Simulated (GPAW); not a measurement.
# Sn2Pt (Fm-3m) in GPAW: reference runs

Aim: a first look at Sn2Pt with PBE, on the cell as given and on a disturbed one.

All numbers are computed with GPAW 26.7.0; they aren't measurements. Logs are shortened: lines on timing, memory, paths and dates and some standing lists are left out, and cuts for length are marked. The log counts tension as positive stress, the text compression.

## (1) Starting point

Symmetry: Fm-3m, No. 225, cubic system. The conventional cell has a = 6.425 Å, b = 6.425 Å, c = 6.425 Å, α = 90.00°, β = 90.00°, γ = 90.00°. Pt (site symmetry m-3m) has 8 Sn at 2.78 Å as nearest neighbours. Around Sn (site symmetry -43m) lie 4 Pt at 2.78 Å.

## (2) Single point, PBE

File run.py:

```python
from ase import Atoms
from ase.dft.bandgap import bandgap
from ase.io import write
from ase.units import Bohr, GPa
from gpaw import GPAW, PW
from gpaw.elf import elf_from_dft_calculation

atoms = Atoms(['Pt', 'Sn', 'Sn'],
              cell=[[0.0, 3.2125, 3.2125],
                    [3.2125, 0.0, 3.2125],
                    [3.2125, 3.2125, 0.0]],
              scaled_positions=[[0.0, 0.0, 0.0],
                                [0.75, 0.75, 0.75],
                                [0.25, 0.25, 0.25]],
              pbc=True)

calc = GPAW(mode=PW(600),
            xc='PBE',
            kpts={'size': (7, 7, 7), 'gamma': True},
            occupations={'name': 'fermi-dirac', 'width': 0.05},
            nbands=36,
            convergence={'density': 1e-05, 'energy': 1e-05},
            maxiter=150,
            txt='gpaw.txt')
atoms.calc = calc
energy = atoms.get_potential_energy()
forces = atoms.get_forces()
stress = atoms.get_stress()
calc.write('gs.gpw')
write('result.traj', atoms)
print(f'Energy: {energy:.6f} eV')
print('Forces (eV/A):')
print(forces.round(4))
print('Stress (GPa):', (stress / GPa).round(3))
print('Fermi level:', round(calc.get_fermi_level(), 4), 'eV')
print(f'Gap: {bandgap(calc)[0]:.4f} eV, direct: {bandgap(calc, direct=True)[0]:.4f} eV')

# fields on the real-space grid
write('density.cube', atoms, data=calc.get_pseudo_density() * Bohr**3)
write('potential.cube', atoms, data=calc.get_electrostatic_potential())
write('elf.cube', atoms, data=elf_from_dft_calculation(calc).data)
```

Potentials or basis: GPAW PAW data sets (gpaw-data 1.2.1), pw.

The run is started by

```sh
$ OMP_NUM_THREADS=1 python run.py
```

gpaw.txt:

```text
__  _  _
 | _ |_)|_||  |
 |__||  | ||/\| - 26.7.0

Input parameters:
  mode=PW(ecut=600.0),
  convergence={'density': 1e-05, 'energy': 1e-05},
  kpts=MonkhorstPack(size=(7, 7, 7), gamma=True),
  maxiter=150,
  nbands=36,
  occupations=Occupations(name='fermi-dirac', width=0.05),
  xc=XC(name='PBE')

Diagonalizing LCAO Hamiltonian
Converting LCAO to pw mode

                      Sn

            Sn

       Pt

Atoms  # Å, Bohr magnetons
|   | symbol |        x |        y |        z |    initial magnetic moments |
|---|--------|----------|----------|----------|-----------------------------|
| 0 |     Pt | 0.000000 | 0.000000 | 0.000000 | ( 0.0000,  0.0000,  0.0000) |
| 1 |     Sn | 4.818750 | 4.818750 | 4.818750 | ( 0.0000,  0.0000,  0.0000) |
| 2 |     Sn | 1.606250 | 1.606250 | 1.606250 | ( 0.0000,  0.0000,  0.0000) |

Unit cell  # Å
| periodic |        x |        y |        z |  lengths |    angles |
|----------|----------|----------|----------|----------|-----------|
|      yes | 0.000000 | 3.212500 | 3.212500 | 4.543161 | 60.000000 |
|      yes | 3.212500 | 0.000000 | 3.212500 | 4.543161 | 60.000000 |
|      yes | 3.212500 | 3.212500 | 0.000000 | 4.543161 | 60.000000 |

Number of symmetries: 48
Symmetry operations  # r_c * U_cc + t_c -> r_c
|    | kind |            matrix            |
|----|------|------------------------------|
|  0 |  σ   |  1, 0, 0,  1, 0,-1,  1,-1, 0 |
|  1 |  C2  |  1, 0, 0,  1,-1, 0,  1, 0,-1 |
|  2 |  E   |  1, 0, 0,  0, 1, 0,  0, 0, 1 |
|  3 |  σ   |  1, 0, 0,  0, 0, 1,  0, 1, 0 |
|  4 |  C4  |  1, 0,-1,  1, 0, 0,  1,-1, 0 |
|  5 |  S6  |  1, 0,-1,  1,-1, 0,  1, 0, 0 |
|  6 |  σ   |  1, 0,-1,  0, 1,-1,  0, 0,-1 |
|  7 |  C3  |  1, 0,-1,  0, 0,-1,  0, 1,-1 |
|  8 |  S6  |  1,-1, 0,  1, 0, 0,  1, 0,-1 |
|  9 |  C4  |  1,-1, 0,  1, 0,-1,  1, 0, 0 |
| 10 |  C3  |  1,-1, 0,  0,-1, 1,  0,-1, 0 |
| 11 |  σ   |  1,-1, 0,  0,-1, 0,  0,-1, 1 |
| 12 |  σ   |  0, 1, 0,  1, 0, 0,  0, 0, 1 |
| 13 |  C4  |  0, 1, 0,  0, 1,-1, -1, 1, 0 |
| 14 |  C3  |  0, 1, 0,  0, 0, 1,  1, 0, 0 |
| 15 |  S6  |  0, 1, 0, -1, 1, 0,  0, 1,-1 |
| 16 |  C2  |  0, 1,-1,  1, 0,-1,  0, 0,-1 |
| 17 |  σ   |  0, 1,-1,  0, 1, 0, -1, 1, 0 |
| 18 |  S4  |  0, 1,-1,  0, 0,-1,  1, 0,-1 |
| 19 |  C4  |  0, 1,-1, -1, 1, 0,  0, 1, 0 |
| 20 |  C3  |  0, 0, 1,  1, 0, 0,  0, 1, 0 |
| 21 |  σ   |  0, 0, 1,  0, 1, 0,  1, 0, 0 |
| 22 |  S6  |  0, 0, 1,  0,-1, 1, -1, 0, 1 |
| 23 |  C4  |  0, 0, 1, -1, 0, 1,  0,-1, 1 |
| 24 |  S4  |  0, 0,-1,  1, 0,-1,  0, 1,-1 |
| 25 |  C3  |  0, 0,-1,  0, 1,-1,  1, 0,-1 |
| 26 |  C2  |  0, 0,-1,  0,-1, 0, -1, 0, 0 |
| 27 |  S6  |  0, 0,-1, -1, 0, 0,  0,-1, 0 |
| 28 |  S4  |  0,-1, 1,  1,-1, 0,  0,-1, 0 |
| 29 |  C4  |  0,-1, 1,  0, 0, 1, -1, 0, 1 |
| 30 |  C2  |  0,-1, 1,  0,-1, 0,  1,-1, 0 |
| 31 |  σ   |  0,-1, 1, -1, 0, 1,  0, 0, 1 |
| 32 |  C3  |  0,-1, 0,  1,-1, 0,  0,-1, 1 |
| 33 |  S6  |  0,-1, 0,  0, 0,-1, -1, 0, 0 |
| 34 |  S4  |  0,-1, 0,  0,-1, 1,  1,-1, 0 |
| 35 |  C2  |  0,-1, 0, -1, 0, 0,  0, 0,-1 |
| 36 |  C2  | -1, 1, 0,  0, 1, 0,  0, 1,-1 |
| 37 |  S6  | -1, 1, 0,  0, 1,-1,  0, 1, 0 |
| 38 |  S4  | -1, 1, 0, -1, 0, 1, -1, 0, 0 |
| 39 |  C3  | -1, 1, 0, -1, 0, 0, -1, 0, 1 |
| 40 |  S6  | -1, 0, 1,  0, 0, 1,  0,-1, 1 |
| 41 |  C2  | -1, 0, 1,  0,-1, 1,  0, 0, 1 |
| 42 |  C3  | -1, 0, 1, -1, 1, 0, -1, 0, 0 |
| 43 |  S4  | -1, 0, 1, -1, 0, 0, -1, 1, 0 |
| 44 |  C2  | -1, 0, 0,  0, 0,-1,  0,-1, 0 |
| 45 |  i   | -1, 0, 0,  0,-1, 0,  0, 0,-1 |
| 46 |  σ   | -1, 0, 0, -1, 1, 0, -1, 0, 1 |
| 47 |  C2  | -1, 0, 0, -1, 0, 1, -1, 1, 0 |

BZ-sampling:
  Number of BZ points: 343
  Number of IBZ points: 20

  Monkhorst-Pack size: [7, 7, 7]
  Monkhorst-Pack shift: [0, 0, 0]

K-points  # in reciprocal-cell coordinates
|     |                                coordinates |     weight |
|-----|--------------------------------------------|------------|
|   0 | (  0.00000000,   0.00000000,   0.00000000) | 0.00291545 |
|   1 | (  0.14285714,   0.14285714,   0.00000000) | 0.01749271 |
|   2 | (  0.14285714,   0.14285714,   0.14285714) | 0.02332362 |
|   3 | (  0.28571429,   0.14285714,   0.14285714) | 0.03498542 |
|   4 | (  0.28571429,   0.28571429,   0.00000000) | 0.01749271 |
|   5 | (  0.28571429,   0.28571429,   0.14285714) | 0.06997085 |
|   6 | (  0.28571429,   0.28571429,   0.28571429) | 0.02332362 |
|   7 | (  0.42857143,  -0.28571429,  -0.28571429) | 0.03498542 |
|   8 | (  0.42857143,   0.28571429,  -0.42857143) | 0.13994169 |
|   9 | (  0.42857143,   0.28571429,  -0.28571429) | 0.06997085 |
| ... |                                            |            |
|  19 | (  0.42857143,   0.42857143,   0.42857143) | 0.02332362 |

Plane wave coefficients: 2229
Cutoff: 600.0 eV

Spin-components: 1 (collinear spins)
Bands:           36
Projectors:      18
Spin-degeneracy: 2
Datatype:        complex128

Parallelization:
  kpt:    1
  domain: 1
  band:   1

Density:
  Valence electrons: 44.0
  Components: 1
  Grid points: [27 27 27]
  Charge: 0.0  # |e|

Potential:
  Grid points: [27 27 27]

species:
  Pt:
    name:    Platinum
    Z:       78.0
    valence: 16
    core:    62
    charge:  0.0  # [|e|]
    compensation charges:
      type: gauss
      rc: 0.41  # [Å]
      lmax: 2
    cutoffs:
      filter: 2.26  # [Å]
      core: 2.26  # [Å]
    projectors
    | kind |    occ | energy [eV] | rcut [Å] |
    |------|--------|-------------|----------|
    |   6s |  1.000 |      -5.628 |    1.307 |
    |   5p |  6.000 |     -56.051 |    1.371 |
    |   6p |  0.000 |      -0.845 |    1.371 |
    |   5d |  9.000 |      -6.153 |    1.307 |
    |    s |        |      21.583 |    1.307 |
    |    d |        |      21.058 |    1.307 |

    Using partial waves for Pt as LCAO basis

  Sn:
    name:    Tin
    Z:       50.0
    valence: 14
    core:    36
    charge:  0.0  # [|e|]
    compensation charges:
      type: gauss
      rc: 0.38  # [Å]
      lmax: 2
    cutoffs:
      filter: 2.23  # [Å]
      core: 2.35  # [Å]
    projectors
    | kind |    occ | energy [eV] | rcut [Å] |
    |------|--------|-------------|----------|
    |   5s |  2.000 |     -10.538 |    1.201 |
    |   5p |  2.000 |      -3.696 |    1.270 |
    |   4d | 10.000 |     -25.845 |    1.185 |
    |    s |        |      16.674 |    1.201 |
    |    p |        |      23.515 |    1.270 |
    |    d |        |       1.367 |    1.185 |

    Using partial waves for Sn as LCAO basis

Reference energy: -836396.749382  # eV

eigensolver:
  PPCG
  Converge bands: occupied
  niter=2

density mixing:
  MSR1-Mixer
  Pratt-step length: 0.05
  Maximum mixing coefficient: 0.75
  Old densities: 10
  SVD Regularization: 0.005
  Good broyden scale: 1.0
  Trust region scale: 1.0
  Backstep threshold: 4.0
  History deletion threshold: 6.0
  Fourier metric: weight=20.0, sigma=0.015

occupation numbers:
  Fermi-Dirac:
    width: 0.0500  # eV

poisson solver:
  ecut: 4800.0  # eV

xc functional:
  name: PBE with 2 nearest neighbor stencil

convergence criteria:
[... 6 lines left out ...]
|iter     | |      energy | eigst |  dens |
|---------|-|-------------|-------|-------|
|iter:   1| |  -16.169021 | +0.40 |       |
|iter:   2| |  -16.152567 | -1.66 | -1.33 |
|iter:   3| |  -15.809966 | -1.99 | -1.35 |
|iter:   4| |  -15.803248 | -2.96 | -2.08 |
|iter:   5| |  -15.799186 | -3.64 | -2.21 |
|iter:   6| |  -15.799671 | -4.04 | -2.65 |
|iter:   7| |  -15.799674 | -5.98 | -3.87 |
|iter:   8| |  -15.799673c| -6.46 | -4.08 |
|iter:   9| |  -15.799674c| -8.27c| -4.67 |
|iter:  10| |  -15.799674c| -8.90c| -5.75c|

Converged in 10 steps
Energy contributions relative to reference atoms: (reference = -836396.749382)

Energy contributions:
  Kinetic:          12.266068
  Coulomb:         -11.736176
  Zero:             -0.550276
  External:          0.000000
  Xc:              -15.774982
  Entropy:          -0.008616
  Spinorbit:         0.000000
  ----------------------------
  Free energy:     -15.803982
  Extrapolated:    -15.799674

dipole moment: (-22.019766, -22.019766, -22.019766)  # |e|*Ang

Fermi level: 9.202
Eigenvalues  # (at kpt = [0.000, 0.000, 0.000])
| band index |      eig [eV] | occ [0-2] |
|------------|---------------|-----------|
|          0 |       -44.178 |     2.000 |
|        ... |               |           |
|         12 |       -12.461 |     2.000 |
|         13 |        -2.675 |     2.000 |
|         14 |         3.812 |     2.000 |
|         15 |         3.812 |     2.000 |
|         16 |         3.812 |     2.000 |
|         17 |         5.463 |     2.000 |
[... 8 lines left out ...]
|         26 |        13.127 |     0.000 |
|         27 |        13.127 |     0.000 |
|        ... |               |           |
|         35 |        25.645 |     0.000 |

No gap
No difference between direct/indirect transitions

Forces  # eV/Ang
|        x |        y |        z |
|----------|----------|----------|
|  0.00000 |  0.00000 |  0.00000 |  # Pt   0
| -0.00000 |  0.00000 | -0.00000 |  # Sn   1
|  0.00000 | -0.00000 | -0.00000 |  # Sn   2

Stress tensor  # eV/Ang^3
|         x |         y |         z |
|-----------|-----------|-----------|
| -0.037963 |  0.000000 | -0.000000 |
|  0.000000 | -0.037963 |  0.000000 |
| -0.000000 |  0.000000 | -0.037963 |

# Writing to gs.gpw (mode='')
```

Wall time 34 s (1 thread of Arm Neoverse V2, shared host); peak memory 0.19 GiB.

What came out:

| Property | Result |
| --- | --- |
| Free energy | -15.8040 eV |
| Pressure | 6.1 GPa |
| Band gap on the k mesh | none (metal or under the smearing width) |

Levels at points of the mesh, in eV from the Fermi level:
```tsv
k point	band 18	band 19	band 20	band 21	band 22	band 23	band 24	band 25	band 26	band 27
(0.00, 0.00, 0.00)	-3.74	-3.74	-2.92	2.31	2.31	2.31	2.67	2.67	2.67	3.93
```

The run has no spin-orbit coupling, so splittings on Pt are missing.

## (3) Single point, PBE (atoms moved at random, drawn with an rms of 0.05 Å)

Edit run.py of step 2 so:

```diff
@@ -3,5 +3,4 @@
 from ase.io import write
-from ase.units import Bohr, GPa
+from ase.units import GPa
 from gpaw import GPAW, PW
-from gpaw.elf import elf_from_dft_calculation
 
@@ -11,5 +10,5 @@
                     [3.2125, 3.2125, 0.0]],
-              scaled_positions=[[0.0, 0.0, 0.0],
-                                [0.75, 0.75, 0.75],
-                                [0.25, 0.25, 0.25]],
+              scaled_positions=[[0.00399, -0.002206, -0.00792],
+                                [0.747532, 0.744838, 0.75776],
+                                [0.24811, 0.240527, 0.260657]],
               pbc=True)
@@ -36,6 +35 @@
 print(f'Gap: {bandgap(calc)[0]:.4f} eV, direct: {bandgap(calc, direct=True)[0]:.4f} eV')
-
-# fields on the real-space grid
-write('density.cube', atoms, data=calc.get_pseudo_density() * Bohr**3)
-write('potential.cube', atoms, data=calc.get_electrostatic_potential())
-write('elf.cube', atoms, data=elf_from_dft_calculation(calc).data)
```

Potentials or basis: GPAW PAW data sets (gpaw-data 1.2.1), pw.

The run is started by

```sh
$ OMP_NUM_THREADS=1 python run.py
```

gpaw.txt:

```text
__  _  _
 | _ |_)|_||  |
 |__||  | ||/\| - 26.7.0

Input parameters:
  mode=PW(ecut=600.0),
  convergence={'density': 1e-05, 'energy': 1e-05},
  kpts=MonkhorstPack(size=(7, 7, 7), gamma=True),
  maxiter=150,
  nbands=36,
  occupations=Occupations(name='fermi-dirac', width=0.05),
  xc=XC(name='PBE')

Diagonalizing LCAO Hamiltonian
Converting LCAO to pw mode

                      Sn

            Sn

       Pt

Atoms  # Å, Bohr magnetons
|   | symbol |         x |         y |        z |    initial magnetic moments |
|---|--------|-----------|-----------|----------|-----------------------------|
| 0 |     Pt | -0.032530 | -0.012625 | 0.005731 | ( 0.0000,  0.0000,  0.0000) |
| 1 |     Sn |  4.827096 |  4.835751 | 4.794239 | ( 0.0000,  0.0000,  0.0000) |
| 2 |     Sn |  1.610054 |  1.634414 | 1.569746 | ( 0.0000,  0.0000,  0.0000) |

Unit cell  # Å
| periodic |        x |        y |        z |  lengths |    angles |
|----------|----------|----------|----------|----------|-----------|
|      yes | 0.000000 | 3.212500 | 3.212500 | 4.543161 | 60.000000 |
|      yes | 3.212500 | 0.000000 | 3.212500 | 4.543161 | 60.000000 |
|      yes | 3.212500 | 3.212500 | 0.000000 | 4.543161 | 60.000000 |

Number of symmetries: 1
Symmetry operations  # r_c * U_cc + t_c -> r_c
|   | kind |            matrix            |
|---|------|------------------------------|
| 0 |  E   |  1, 0, 0,  0, 1, 0,  0, 0, 1 |

BZ-sampling:
  Number of BZ points: 343
  Number of IBZ points: 172

  Monkhorst-Pack size: [7, 7, 7]
  Monkhorst-Pack shift: [0, 0, 0]

K-points  # in reciprocal-cell coordinates
|     |                                coordinates |     weight |
|-----|--------------------------------------------|------------|
|   0 | (  0.00000000,   0.00000000,   0.00000000) | 0.00291545 |
|   1 | (  0.00000000,   0.00000000,   0.14285714) | 0.00583090 |
|   2 | (  0.00000000,   0.00000000,   0.28571429) | 0.00583090 |
|   3 | (  0.00000000,   0.00000000,   0.42857143) | 0.00583090 |
|   4 | (  0.00000000,   0.14285714,  -0.42857143) | 0.00583090 |
|   5 | (  0.00000000,   0.14285714,  -0.28571429) | 0.00583090 |
|   6 | (  0.00000000,   0.14285714,  -0.14285714) | 0.00583090 |
|   7 | (  0.00000000,   0.14285714,   0.00000000) | 0.00583090 |
|   8 | (  0.00000000,   0.14285714,   0.14285714) | 0.00583090 |
|   9 | (  0.00000000,   0.14285714,   0.28571429) | 0.00583090 |
| ... |                                            |            |
| 171 | (  0.42857143,   0.42857143,   0.42857143) | 0.00583090 |

Plane wave coefficients: 2229
Cutoff: 600.0 eV

Spin-components: 1 (collinear spins)
Bands:           36
Projectors:      18
Spin-degeneracy: 2
Datatype:        complex128

Parallelization:
  kpt:    1
  domain: 1
  band:   1

Density:
  Valence electrons: 44.0
  Components: 1
  Grid points: [27 27 27]
  Charge: 0.0  # |e|

Potential:
  Grid points: [27 27 27]

species:
  Pt:
    name:    Platinum
    Z:       78.0
    valence: 16
    core:    62
    charge:  0.0  # [|e|]
    compensation charges:
      type: gauss
      rc: 0.41  # [Å]
      lmax: 2
    cutoffs:
      filter: 2.26  # [Å]
      core: 2.26  # [Å]
    projectors
    | kind |    occ | energy [eV] | rcut [Å] |
    |------|--------|-------------|----------|
    |   6s |  1.000 |      -5.628 |    1.307 |
    |   5p |  6.000 |     -56.051 |    1.371 |
    |   6p |  0.000 |      -0.845 |    1.371 |
    |   5d |  9.000 |      -6.153 |    1.307 |
    |    s |        |      21.583 |    1.307 |
    |    d |        |      21.058 |    1.307 |

    Using partial waves for Pt as LCAO basis

  Sn:
    name:    Tin
    Z:       50.0
    valence: 14
    core:    36
    charge:  0.0  # [|e|]
    compensation charges:
      type: gauss
      rc: 0.38  # [Å]
      lmax: 2
    cutoffs:
      filter: 2.23  # [Å]
      core: 2.35  # [Å]
    projectors
    | kind |    occ | energy [eV] | rcut [Å] |
    |------|--------|-------------|----------|
    |   5s |  2.000 |     -10.538 |    1.201 |
    |   5p |  2.000 |      -3.696 |    1.270 |
    |   4d | 10.000 |     -25.845 |    1.185 |
    |    s |        |      16.674 |    1.201 |
    |    p |        |      23.515 |    1.270 |
    |    d |        |       1.367 |    1.185 |

    Using partial waves for Sn as LCAO basis

Reference energy: -836396.749382  # eV

eigensolver:
  PPCG
  Converge bands: occupied
  niter=2

density mixing:
  MSR1-Mixer
  Pratt-step length: 0.05
  Maximum mixing coefficient: 0.75
  Old densities: 10
  SVD Regularization: 0.005
  Good broyden scale: 1.0
  Trust region scale: 1.0
  Backstep threshold: 4.0
  History deletion threshold: 6.0
  Fourier metric: weight=20.0, sigma=0.015

occupation numbers:
  Fermi-Dirac:
    width: 0.0500  # eV

poisson solver:
  ecut: 4800.0  # eV

xc functional:
  name: PBE with 2 nearest neighbor stencil

convergence criteria:
[... 6 lines left out ...]
|iter     | |      energy | eigst |  dens |
|---------|-|-------------|-------|-------|
|iter:   1| |  -16.157174 | +0.40 |       |
|iter:   2| |  -16.136056 | -1.68 | -1.33 |
|iter:   3| |  -15.792237 | -2.01 | -1.35 |
|iter:   4| |  -15.787254 | -2.95 | -2.07 |
|iter:   5| |  -15.782345 | -3.60 | -2.19 |
|iter:   6| |  -15.782876 | -4.06 | -2.65 |
|iter:   7| |  -15.782886 | -5.98 | -3.89 |
|iter:   8| |  -15.782886c| -6.58 | -4.09 |
|iter:   9| |  -15.782886c| -8.13c| -4.99 |
|iter:  10| |  -15.782886c| -8.91c| -5.68c|

Converged in 10 steps
Energy contributions relative to reference atoms: (reference = -836396.749382)

Energy contributions:
  Kinetic:          12.563455
  Coulomb:         -11.987325
  Zero:             -0.551456
  External:          0.000000
  Xc:              -15.803171
  Entropy:          -0.008777
  Spinorbit:         0.000000
  ----------------------------
  Free energy:     -15.787274
  Extrapolated:    -15.782886

dipole moment: (21.651035, 0.093324, -0.285300)  # |e|*Ang

Fermi level: 9.202
Eigenvalues  # (at kpt = [0.000, 0.000, 0.000])
| band index |      eig [eV] | occ [0-2] |
|------------|---------------|-----------|
|          0 |       -44.186 |     2.000 |
|        ... |               |           |
|         12 |       -12.462 |     2.000 |
|         13 |        -2.676 |     2.000 |
|         14 |         3.787 |     2.000 |
|         15 |         3.807 |     2.000 |
|         16 |         3.822 |     2.000 |
|         17 |         5.456 |     2.000 |
[... 8 lines left out ...]
|         26 |        13.086 |     0.000 |
|         27 |        13.152 |     0.000 |
|        ... |               |           |
|         35 |        25.664 |     0.000 |

No gap
No difference between direct/indirect transitions

Forces  # eV/Ang
|        x |        y |        z |
|----------|----------|----------|
|  0.31172 |  0.27827 | -0.28584 |  # Pt   0
| -0.15951 | -0.06604 |  0.06642 |  # Sn   1
| -0.15217 | -0.21223 |  0.21941 |  # Sn   2

Stress tensor  # eV/Ang^3
|         x |         y |         z |
|-----------|-----------|-----------|
| -0.038902 | -0.002069 |  0.001995 |
| -0.002069 | -0.038968 |  0.000207 |
|  0.001995 |  0.000207 | -0.038954 |

# Writing to gs.gpw (mode='')
```

Run time: 4.3 min. Hardware: 1 thread of Arm Neoverse V2, shared host; peak memory 0.46 GiB.

What came out:

| Property | Result |
| --- | --- |
| Free energy | -15.7873 eV |
| Pressure | 6.2 GPa |
| Largest force | 0.506 eV/Å |
| Band gap on the k mesh | none (metal or under the smearing width) |

Forces on the atoms (eV/Å):
```
Pt   0.312  0.278 -0.286
Sn  -0.160 -0.066  0.066
Sn  -0.152 -0.212  0.219
```

Levels at points of the mesh, in eV from the Fermi level:
```
           k point  band 19  band 20  band 21  band 22  band 23  band 24  band 25  band 26
(0.00, 0.00, 0.00)    -3.75    -2.91     2.27     2.29     2.30     2.66     2.67     2.73
```

Spin-orbit coupling is left out, which matters for the levels of Pt.
